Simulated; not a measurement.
# AsRu (Pnma): further runs, part 2 of 2

The steps go on from the part before.

### Step 3. Band structure, PBEsol+U

Contents of input.yaml:

```yaml
crystal:
  lattice:
    - [5.7315034, 0.0, 0.0]
    - [0.0, 3.34277818, 0.0]
    - [0.0, 0.0, 6.36869092]
  atoms:
    - { symbol: Ru, position: [0.00542911, 0.75, 0.20446356] }
    - { symbol: Ru, position: [0.99457089, 0.25, 0.79553644] }
    - { symbol: Ru, position: [0.50542911, 0.75, 0.29553644] }
    - { symbol: Ru, position: [0.49457089, 0.25, 0.70446356] }
    - { symbol: As, position: [0.80377985, 0.75, 0.56990481] }
    - { symbol: As, position: [0.19622015, 0.25, 0.43009519] }
    - { symbol: As, position: [0.30377985, 0.75, 0.93009519] }
    - { symbol: As, position: [0.69622015, 0.25, 0.06990481] }
hamiltonian:
  xc: pbesol
  pseudopotentials: { kind: paw }
  hubbard: { sites: [{ species: Ru, l: d, u_eff: 1.0 }] }
kpoints:
  mp_grid: { grid: [5, 8, 4] }
  band_path:
    path:
      - [[0.0, 0.0, 0.0], [0.0, -0.5, 0.0], [-0.5, -0.5, 0.0], [-0.5, 0.0, 0.0], [0.0, 0.0, 0.0], [0.0, 0.0, -0.5], [0.0, -0.5, -0.5], [-0.5, -0.5, -0.5], [-0.5, 0.0, -0.5], [0.0, 0.0, -0.5]]
      - [[-0.5, 0.0, 0.0], [-0.5, 0.0, -0.5]]
      - [[0.0, -0.5, -0.5], [0.0, -0.5, 0.0]]
      - [[-0.5, -0.5, 0.0], [-0.5, -0.5, -0.5]]
    npoints: 10
scf:
  occupations: { method: fermi_dirac, width: 0.05 }
  n_extra_bands: 20
output:
  forces: true
  stress: true
  eigenvalues: true
  fatbands: false
```

Potentials or basis: built-in PAW.

Run with:

```console
dft run input.yaml --threads 4 --pin off --max-ram 11264MiB --backend cpu --events-out ev --progress --plain --runs-dir out
```

Standard output:

```text
Warning: RAYON_NUM_THREADS=4 ignored (pool sized by the plan → 4); use --threads N
Ru: projections on atomic orbitals take those of the free atom [Ar 3d10] 4s2 4p6 4d7 5s1, of charge +0.00 (hamiltonian.pseudopotentials.projection_atoms); the dataset's partial waves leave at most 8.1e-6 of an orbital's norm unspanned inside its sphere
As: projections on atomic orbitals take those of the free atom [Ar] 3d10 4s2 4p3, of charge +0.00 (hamiltonian.pseudopotentials.projection_atoms); the dataset's partial waves leave at most 1.7e-6 of an orbital's norm unspanned inside its sphere
scf.n_extra_bands = 20 over 62 filled bands (N_el = 124.0): the run solves 82 bands
Engine: dft, aarch64-unknown-linux-gnu
Pseudopotentials: kind: paw
Pseudopotential: Ru, paw, valence charge 16, recommended cutoff 420 eV (normal), Ru.paw
Pseudopotential: As, paw, valence charge 15, recommended cutoff 420 eV (normal), As.paw
Functional definition: PBEsol
  exchange = pbesol_x
  correlation = pbesol_c
[... 63 lines left out ...]
  max |Σ_I F_I| component: 1.39e-17 eV/Å
--- Stress (GPa, compression-positive) ---
       -5.339078       0.000000       0.000000
        0.000000      -4.637914       0.000000
        0.000000       0.000000      -4.246965
  P = ⅓ Tr σ = -4.7413 GPa (-47.413 kbar)
--- Band table (eV; the first three rows and the last of 45) ---
  k-point 0: bands = ["-54.0430", "-54.0332", "-54.0216", "-54.0116", "-24.3401", "-24.3230", "-24.1427", "-24.1302", "-24.1027", "-24.0875", "-24.0788", "-24.0724", "-24.0617", "-24.0448", "-24.0383", "-24.0193", "-18.0977", "-18.0963", "-18.0887", "-18.0865", "-18.0834", "-18.0822", "-18.0713", "-18.0710", "-18.0383", "-18.0302", "-18.0300", "-18.0286", "-18.0274", "-18.0264", "-18.0263", "-18.0246", "-18.0198", "-18.0167", "-18.0122", "-18.0109", "3.9680", "5.7988", "6.5395", "7.1672", "11.0779", "11.2958", "13.1024", "13.1623", "13.7303", "13.7548", "13.8026", "13.9616", "14.1515", "14.7771", "15.4868", "15.6273", "15.8037", "15.8214", "16.0784", "16.2028", "16.6040", "17.0002", "17.0894", "17.1718", "17.4824", "17.5900", "17.7713", "18.9082", "19.3732", "20.3733", "20.5771", "20.7597", "20.7662", "22.4204", "23.1663", "23.6592", "24.0239", "24.3082", "24.3738", "26.1222", "26.5963", "27.5166", "27.7460", "27.7594", "27.9753", "29.1823"]
  k-point 1: bands = ["-54.0419", "-54.0354", "-54.0194", "-54.0127", "-24.3377", "-24.3255", "-24.1390", "-24.1301", "-24.1007", "-24.0866", "-24.0849", "-24.0669", "-24.0641", "-24.0473", "-24.0360", "-24.0227", "-18.0974", "-18.0964", "-18.0883", "-18.0868", "-18.0832", "-18.0823", "-18.0713", "-18.0711", "-18.0373", "-18.0317", "-18.0299", "-18.0285", "-18.0275", "-18.0271", "-18.0255", "-18.0247", "-18.0194", "-18.0174", "-18.0118", "-18.0110", "4.1659", "5.3962", "6.7060", "7.0995", "10.9600", "12.1998", "12.4940", "13.1702", "13.5477", "13.8523", "14.0195", "14.0200", "14.2886", "14.7326", "14.9880", "15.6391", "15.6575", "15.7699", "16.1537", "16.2120", "16.6217", "16.6696", "16.7204", "17.2053", "17.3758", "17.5102", "18.7032", "18.9444", "19.6347", "20.1066", "20.3989", "20.6831", "21.3903", "22.5360", "22.5412", "23.7142", "24.2762", "24.8605", "25.1544", "26.0278", "26.8829", "27.0846", "27.2951", "27.4421", "28.1642", "28.9669"]
  k-point 2: bands = ["-54.0391", "-54.0391", "-54.0156", "-54.0156", "-24.3317", "-24.3317", "-24.1326", "-24.1326", "-24.0950", "-24.0950", "-24.0772", "-24.0772", "-24.0543", "-24.0543", "-24.0300", "-24.0300", "-18.0969", "-18.0969", "-18.0876", "-18.0876", "-18.0826", "-18.0826", "-18.0713", "-18.0713", "-18.0347", "-18.0347", "-18.0291", "-18.0291", "-18.0275", "-18.0275", "-18.0249", "-18.0249", "-18.0185", "-18.0185", "-18.0113", "-18.0113", "4.7053", "4.7053", "6.9281", "6.9281", "11.5186", "11.5186", "13.1975", "13.1975", "13.7341", "13.7341", "14.0471", "14.0471", "14.2899", "14.2899", "15.1573", "15.1573", "15.5817", "15.5817", "16.1526", "16.1526", "16.5557", "16.5557", "16.8984", "16.8984", "17.3859", "17.3859", "19.5501", "19.5501", "19.9412", "19.9412", "19.9722", "19.9722", "22.3174", "22.3174", "23.0323", "23.0323", "25.1796", "25.1796", "25.3777", "25.3777", "26.7698", "26.7698", "28.0520", "28.0520", "28.0805", "28.0805"]
  k-point 44: bands = ["-54.0272", "-54.0272", "-54.0205", "-54.0205", "-24.2443", "-24.2443", "-24.1769", "-24.1769", "-24.1573", "-24.1573", "-24.1413", "-24.1413", "-24.0576", "-24.0576", "-24.0495", "-24.0495", "-18.0909", "-18.0909", "-18.0907", "-18.0907", "-18.0741", "-18.0741", "-18.0737", "-18.0737", "-18.0318", "-18.0318", "-18.0311", "-18.0311", "-18.0268", "-18.0268", "-18.0259", "-18.0259", "-18.0102", "-18.0102", "-18.0098", "-18.0098", "6.5634", "6.5634", "6.7381", "6.7381", "11.3350", "11.3350", "11.8519", "11.8519", "13.6000", "13.6000", "13.9897", "13.9897", "14.2883", "14.2883", "14.3043", "14.3043", "15.6628", "15.6628", "16.0331", "16.0331", "17.0698", "17.0698", "17.2559", "17.2559", "18.0593", "18.0593", "18.0939", "18.0939", "20.1521", "20.1521", "20.8407", "20.8407", "21.6022", "21.6022", "21.8674", "21.8674", "23.1031", "23.1031", "24.1367", "24.1367", "26.5803", "26.5803", "26.8453", "26.8453", "29.1616", "29.1616"]
Occupation matrices written to <dir>
```

occupation_matrices:

```text
# The occupation matrices of the corrected shells as a run of the program 0.0.0 ended. An entry of
# hamiltonian.hubbard.sites starts from them by `starting_ns: <path of this file>`, where that key's refused
# combinations let it.
[... 48 lines left out ...]
  site3_d:
    matrix:
      - [0.7755117335198514, 0.056835099909185526, -5.117434254131581e-17, 0.024926629513410074, 1.5178830414797062e-18]
      - [0.056835099909185526, 0.7650855700909946, 6.329030181884132e-18, 0.05726306100633187, -8.630249292984615e-17]
      - [-5.117434254131581e-17, 6.329030181884132e-18, 0.7364179484866823, 7.838781707070197e-17, -0.10022195849909232]
      - [0.024926629513410074, 0.05726306100633187, 7.838781707070197e-17, 0.6859741962780281, -8.185726402265558e-18]
      - [1.0842021724855044e-18, -8.630249292984615e-17, -0.10022195849909232, -8.131516293641283e-18, 0.7915342187591294]
```

Run time: 22 s. Hardware: 4 threads of Arm Neoverse V1, shared host; peak memory 1.3 GiB.

Results:

```yaml
Free_energy: -42516.6864 eV
Pressure: -4.7 GPa
Largest_force: 0.053 eV/Å
Band_gap_on_the_k_mesh: none (metal or under the smearing width)
```

Forces on the atoms (eV/Å):
```
Ru  -0.053  0.000 -0.003
Ru   0.053  0.000  0.003
Ru  -0.053  0.000  0.003
Ru   0.053  0.000 -0.003
As   0.002  0.000 -0.012
As  -0.002  0.000  0.012
As   0.002  0.000  0.012
As  -0.002  0.000 -0.012
```

Levels at the corners of the path, in eV from the Fermi level:
```
point  band 59  band 60  band 61  band 62  band 63  band 64  band 65  band 66
    Γ    -0.99    -0.91    -0.60    -0.49    -0.31     0.83     1.29     2.29
    X    -0.83    -0.83    -0.13    -0.13     0.19     0.19     1.45     1.45
    S    -0.41    -0.41    -0.01    -0.01    -0.01    -0.01     1.55     1.55
    Y    -0.79    -0.79    -0.71    -0.71     0.49     0.49     2.39     2.39
    Γ    -0.99    -0.91    -0.60    -0.49    -0.31     0.83     1.29     2.29
    Z    -1.18    -1.18    -0.69    -0.69     1.47     1.47     1.86     1.86
    U    -0.93    -0.93    -0.02    -0.02    -0.02    -0.02     1.32     1.32
    R    -0.90    -0.90    -0.01    -0.01    -0.01    -0.01     2.52     2.52
    T    -1.15    -1.15    -0.39    -0.39     1.37     1.37     1.47     1.47
    Z    -1.18    -1.18    -0.69    -0.69     1.47     1.47     1.86     1.86
    Y    -0.79    -0.79    -0.71    -0.71     0.49     0.49     2.39     2.39
    T    -1.15    -1.15    -0.39    -0.39     1.37     1.37     1.47     1.47
    U    -0.93    -0.93    -0.02    -0.02    -0.02    -0.02     1.32     1.32
    X    -0.83    -0.83    -0.13    -0.13     0.19     0.19     1.45     1.45
    S    -0.41    -0.41    -0.01    -0.01    -0.01    -0.01     1.55     1.55
    R    -0.90    -0.90    -0.01    -0.01    -0.01    -0.01     2.52     2.52
```

Eigenvalues of the final occupation matrices:
| site | spin | trace | eigenvalues |
| --- | --- | --- | --- |
| site 1 | 1 | 3.75 | 0.66 0.66 0.72 0.85 0.87 |
| site 2 | 1 | 3.75 | 0.66 0.66 0.72 0.85 0.87 |
| site 3 | 1 | 3.75 | 0.66 0.66 0.72 0.85 0.87 |
| site 4 | 1 | 3.75 | 0.66 0.66 0.72 0.85 0.87 |

Caveat: U without spin polarisation on a metal has little footing; the PAW data sets come from PBE, with cores solved anew for the run's functional, which leaves a small shift of forces and pressure; the U is typed as a test and isn't derived for this compound.

### Step 4. Band structure, PBEsol+U

input.yaml: that of step 3 with these lines changed.

```diff
@@ -17,3 +17,3 @@
   pseudopotentials: { kind: paw }
-  hubbard: { sites: [{ species: Ru, l: d, u_eff: 1.0 }] }
+  hubbard: { sites: [{ species: Ru, l: d, u_eff: 2.0 }] }
 kpoints:
@@ -35 +35,5 @@
   fatbands: false
+  write_density: true
+  write_potential: true
+  elf: true
+  volumetric_format: npy
```

Potentials or basis: built-in PAW.

Run with:

```console
dft run input.yaml --threads 4 --pin off --max-ram 11264MiB --backend cpu --events-out ev --progress --plain --runs-dir out
```

Standard output:

```text
Warning: RAYON_NUM_THREADS=4 ignored (pool sized by the plan → 4); use --threads N
Ru: projections on atomic orbitals take those of the free atom [Ar 3d10] 4s2 4p6 4d7 5s1, of charge +0.00 (hamiltonian.pseudopotentials.projection_atoms); the dataset's partial waves leave at most 8.1e-6 of an orbital's norm unspanned inside its sphere
[... 81 lines left out ...]
  k-point 2: bands = ["-53.9022", "-53.9022", "-53.8789", "-53.8789", "-24.2071", "-24.2071", "-23.9976", "-23.9976", "-23.9684", "-23.9684", "-23.9506", "-23.9506", "-23.9274", "-23.9274", "-23.8991", "-23.8991", "-18.1801", "-18.1801", "-18.1708", "-18.1708", "-18.1659", "-18.1659", "-18.1546", "-18.1546", "-18.1157", "-18.1157", "-18.1103", "-18.1103", "-18.1087", "-18.1087", "-18.1060", "-18.1060", "-18.0989", "-18.0989", "-18.0918", "-18.0918", "4.6703", "4.6703", "6.8637", "6.8637", "11.4730", "11.4730", "13.0987", "13.0987", "13.6445", "13.6445", "13.9659", "13.9659", "14.1644", "14.1644", "15.0211", "15.0211", "15.3437", "15.3437", "16.0351", "16.0351", "16.3498", "16.3498", "16.7475", "16.7475", "17.1639", "17.1639", "19.4916", "19.4916", "19.8832", "19.8832", "19.8933", "19.8933", "22.2825", "22.2825", "22.9929", "22.9929", "25.1738", "25.1738", "25.3766", "25.3766", "26.7757", "26.7757", "28.0460", "28.0460", "28.0789", "28.0789"]
  k-point 44: bands = ["-53.8904", "-53.8904", "-53.8836", "-53.8836", "-24.1186", "-24.1186", "-24.0484", "-24.0484", "-24.0306", "-24.0306", "-24.0159", "-24.0159", "-23.9257", "-23.9257", "-23.9185", "-23.9185", "-18.1741", "-18.1741", "-18.1738", "-18.1738", "-18.1574", "-18.1574", "-18.1570", "-18.1570", "-18.1128", "-18.1128", "-18.1122", "-18.1122", "-18.1080", "-18.1080", "-18.1070", "-18.1070", "-18.0907", "-18.0907", "-18.0903", "-18.0903", "6.4974", "6.4974", "6.6792", "6.6792", "11.2427", "11.2427", "11.7807", "11.7807", "13.4950", "13.4950", "13.8826", "13.8826", "14.2194", "14.2194", "14.2219", "14.2219", "15.4911", "15.4911", "15.8217", "15.8217", "16.8799", "16.8799", "17.0646", "17.0646", "17.9319", "17.9319", "17.9758", "17.9758", "20.0924", "20.0924", "20.8044", "20.8044", "21.5548", "21.5548", "21.8392", "21.8392", "23.1009", "23.1009", "24.1346", "24.1346", "26.5959", "26.5959", "26.8590", "26.8590", "29.1671", "29.1671"]
Occupation matrices written to <dir>
```

bands.tsv:

```text
[... 151 lines left out ...]
```

rho_z.tsv:

```text
# z_ang	rho[e/angstrom^3]
# format = dft-planar-average/11
# lattice	5.731503400	0.000000000	0.000000000
# lattice	0.000000000	3.342778180	0.000000000
# lattice	0.000000000	0.000000000	6.368690920
# sites	8
# site	44	0.031116962	2.507083635	1.302165218
# site	44	5.700386438	0.835694545	5.066525702
# site	44	2.896868662	2.507083635	1.882180242
# site	44	2.834634738	0.835694545	4.486510678
# site	33	4.606866943	2.507083635	3.629547589
# site	33	1.124636457	0.835694545	2.739143331
# site	33	1.741115243	2.507083635	5.923488791
# site	33	3.990388157	0.835694545	0.445202129
0.000000	6.902570e-1
0.141526	7.814592e-1
0.283053	9.796373e-1
0.424579	1.118999e0
0.566106	1.100537e0
0.707632	9.862926e-1
0.849159	9.071063e-1
0.990685	9.213790e-1
1.132212	1.004866e0
1.273738	1.116269e0
1.415265	1.218048e0
1.556791	1.272244e0
1.698318	1.253312e0
1.839844	1.170743e0
1.981371	1.059438e0
2.122897	9.571783e-1
2.264423	9.029827e-1
2.405950	9.360567e-1
2.547476	1.046793e0
2.689003	1.129146e0
2.830529	1.066398e0
2.972056	8.769989e-1
3.113582	7.143415e-1
3.255109	7.143415e-1
3.396635	8.769989e-1
3.538162	1.066398e0
3.679688	1.129146e0
3.821215	1.046793e0
3.962741	9.360567e-1
4.104267	9.029827e-1
4.245794	9.571783e-1
4.387320	1.059438e0
4.528847	1.170743e0
4.670373	1.253312e0
4.811900	1.272244e0
4.953426	1.218048e0
5.094953	1.116269e0
5.236479	1.004866e0
5.378006	9.213790e-1
5.519532	9.071063e-1
5.661059	9.862926e-1
5.802585	1.100537e0
5.944112	1.118999e0
6.085638	9.796373e-1
6.227164	7.814592e-1
```

It took 23 s on 4 threads of Arm Neoverse V1, shared host; peak memory 1.5 GiB.

What came out:

* Free energy: -42513.1427 eV
* Pressure: -5.2 GPa
* Largest force: 0.111 eV/Å
* Band gap on the k mesh: none (metal or under the smearing width)

Forces in eV/Å, atoms in the order of the input:
```
Ru  -0.004  0.000  0.111
Ru   0.004  0.000 -0.111
Ru  -0.004  0.000 -0.111
Ru   0.004  0.000  0.111
As   0.056  0.000 -0.005
As  -0.056  0.000  0.005
As   0.056  0.000  0.005
As  -0.056  0.000 -0.005
```

Stress tensor (GPa, compression positive):
```
-5.79  0.00  0.00
 0.00 -4.99  0.00
 0.00  0.00 -4.97
```

Levels at the corners of the path, in eV from the Fermi level:
| point | band 59 | band 60 | band 61 | band 62 | band 63 | band 64 | band 65 | band 66 |
| --- | --- | --- | --- | --- | --- | --- | --- | --- |
| Γ | -0.99 | -0.98 | -0.62 | -0.48 | -0.31 | 0.88 | 1.36 | 2.39 |
| X | -0.85 | -0.85 | -0.15 | -0.15 | 0.22 | 0.22 | 1.50 | 1.50 |
| S | -0.40 | -0.40 | -0.03 | -0.03 | -0.03 | -0.03 | 1.61 | 1.61 |
| Y | -0.83 | -0.83 | -0.78 | -0.78 | 0.57 | 0.57 | 2.46 | 2.46 |
| Γ | -0.99 | -0.98 | -0.62 | -0.48 | -0.31 | 0.88 | 1.36 | 2.39 |
| Z | -1.20 | -1.20 | -0.79 | -0.79 | 1.54 | 1.54 | 1.93 | 1.93 |
| U | -0.98 | -0.98 | -0.04 | -0.04 | -0.02 | -0.02 | 1.36 | 1.36 |
| R | -0.96 | -0.96 | 0.00 | 0.00 | 0.00 | 0.00 | 2.60 | 2.60 |
| T | -1.24 | -1.24 | -0.39 | -0.39 | 1.42 | 1.42 | 1.57 | 1.57 |
| Z | -1.20 | -1.20 | -0.79 | -0.79 | 1.54 | 1.54 | 1.93 | 1.93 |
| Y | -0.83 | -0.83 | -0.78 | -0.78 | 0.57 | 0.57 | 2.46 | 2.46 |
| T | -1.24 | -1.24 | -0.39 | -0.39 | 1.42 | 1.42 | 1.57 | 1.57 |
| U | -0.98 | -0.98 | -0.04 | -0.04 | -0.02 | -0.02 | 1.36 | 1.36 |
| X | -0.85 | -0.85 | -0.15 | -0.15 | 0.22 | 0.22 | 1.50 | 1.50 |
| S | -0.40 | -0.40 | -0.03 | -0.03 | -0.03 | -0.03 | 1.61 | 1.61 |
| R | -0.96 | -0.96 | 0.00 | 0.00 | 0.00 | 0.00 | 2.60 | 2.60 |

Eigenvalues of the final occupation matrices:
```tsv
site	spin	trace	eigenvalues
site 1	1	3.77	0.65 0.65 0.72 0.86 0.88
site 2	1	3.77	0.65 0.65 0.72 0.86 0.88
site 3	1	3.77	0.65 0.65 0.72 0.86 0.88
site 4	1	3.77	0.65 0.65 0.72 0.86 0.88
```

Caveat: U without spin polarisation on a metal has little footing; the PAW data sets come from PBE, with cores solved anew for the run's functional, which leaves a small shift of forces and pressure; the U is typed as a test and isn't derived for this compound.

### Step 5. The runs side by side

| level | U | hubbard projectors | double counting | gap on the mesh (eV) | pressure (GPa) | largest force (eV/Å) |
| --- | --- | --- | --- | --- | --- | --- |
| PBEsol | - | - | - | none | -4.1 | 0.14 |
| PBEsol+U | Ru d U = 1 eV | ortho-atomic (the default) | fll (the default) | none | -4.7 | 0.05 |
| PBEsol+U | Ru d U = 2 eV | ortho-atomic (the default) | fll (the default) | none | -5.2 | 0.11 |

Alike in all rows: task band structure; potentials or basis built-in PAW; no spin polarisation; cell as given; k mesh 5 × 8 × 4; cutoff (eV) 420; smearing fermi-dirac 0.05 eV.

Every run on the cell as given and a fine mesh finds a metal. The pressure there spans -5.2 GPa (PBEsol+U) to -4.1 GPa (PBEsol); a positive pressure means that this level wants a larger cell, a negative one a smaller.

Caveats: the PAW data sets come from PBE, with cores solved anew for the run's functional, which leaves a small shift of forces and pressure; U without spin polarisation on a metal has little footing (some runs); the U is typed as a test and isn't derived for this compound (some runs).

Total energies depend on the potentials used, so only differences within one code and one set of settings carry meaning.
